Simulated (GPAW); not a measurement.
Crystal: GaAs.

```
As Ga
1.0
     3.99359    0.00000    0.00000
    -1.99680    3.45855    0.00000
     0.00000    0.00000    6.58611
As Ga
2 2
Direct
  0.66667 0.33333 0.87402
  0.33333 0.66667 0.37402
  0.66667 0.33333 0.49998
  0.33333 0.66667 0.99998
```

Measurements of this composition are mostly on another form, of space group No. 216.

Base run:

| Item | Value |
| --- | --- |
| Program | GPAW 26.7.0 |
| Functional | GLLB-SC |
| Potentials or basis | the program's PAW data sets (release 1.2.1) made for this functional |
| Cutoff | 500 eV |
| Basis | pw |
| k mesh | 6 × 6 × 4 |
| Occupations | fermi-dirac, width 0.001 eV |
| Spin | no spin polarisation |

Its results: band gap on the k mesh, kohn-sham part alone 0.74 eV, direct; electronic dielectric tensor (diagonal) 12.59, 12.59, 12.17.

Problem. The run is repeated on the same cell with these changes: functional from GLLB-SC to RPBE. What comes out?

Solution. Band gap on the k mesh 0.66 eV, direct; electronic dielectric tensor (diagonal) 14.01, 14.01, 13.00.

Caveats: the long-wavelength limit can be off by a per cent or two; an odd mesh through Γ misses points on the zone boundary, where band edges often lie; a model potential gives levels but no total energy (some runs); response on these states lacks terms of the Hamiltonian (some runs); the gap is small at this level, which inflates the dielectric constant (some runs).

Cost: of two timed runs behind this (inputs of 4 atoms), the shorter took 6.4 min of wall time and the longer 7.4 min, on one thread of Intel Xeon at 2.5 GHz (Skylake/Cascade Lake). The hosts were shared with other jobs, which can slow a run.
